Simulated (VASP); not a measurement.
SnP:

```xyz
2
Lattice="-1.9155 1.9155 2.9815 1.9155 -1.9155 2.9815 1.9155 1.9155 -2.9815" Properties=species:S:1:pos:R:3 pbc="T T T"
Sn    0.0000    0.0000    0.0000
P     0.0000    0.0000    2.5522
```

* Program: VASP 6.6.1
* Task: relaxation of cell and atoms
* Functional: PBE
* Potentials or basis: VASP PAW PBE potentials, release 64 (Sn_d, P)
* Cutoff: 520 eV
* k mesh: 10 × 10 × 10
* Occupations: gaussian, width 0.1 eV
* Spin: no spin polarisation

At the start: pressure 3.2 GPa; volume 21.88 Å³/atom.

Question: How do energy, volume and symmetry change on relaxing?

Answer: Over 8 steps the energy falls by 12.0 meV/atom and the volume is 22.70 Å³/atom (+3.8 %); space group I4mm (No. 107, to 0.05 Å).

Step by step:
```csv
step,energy change (eV),largest force (eV/Å),pressure (GPa),volume (Å³)
1,0.0000,0.3921,3.18,43.76
2,-0.0171,0.1388,-1.53,46.56
3,-0.0238,0.0225,-0.06,45.53
4,-0.0238,0.0287,0.05,45.50
5,-0.0238,0.0256,0.04,45.49
6,-0.0240,0.0204,-0.01,45.45
7,-0.0240,0.0181,-0.03,45.44
8,-0.0240,0.0000,0.04,45.40
```

Final structure:
```
Sn P
1.0
    -1.93526    1.93526    3.03079
     1.93526   -1.93526    3.03079
     1.93526    1.93526   -3.03079
Sn P
1 1
Cartesian
  0.0000 0.0000 6.0426
  1.9353 1.9353 -0.4175
```

Cost: the PBE cell relaxation behind this (2 atoms in its input) needed 2.2 min (wall time) on one MPI rank of Intel Xeon Platinum 8488C (Sapphire Rapids). Command: `mpirun -np 1 vasp_std > vasp.out`. The host was shared, so the time is rough.
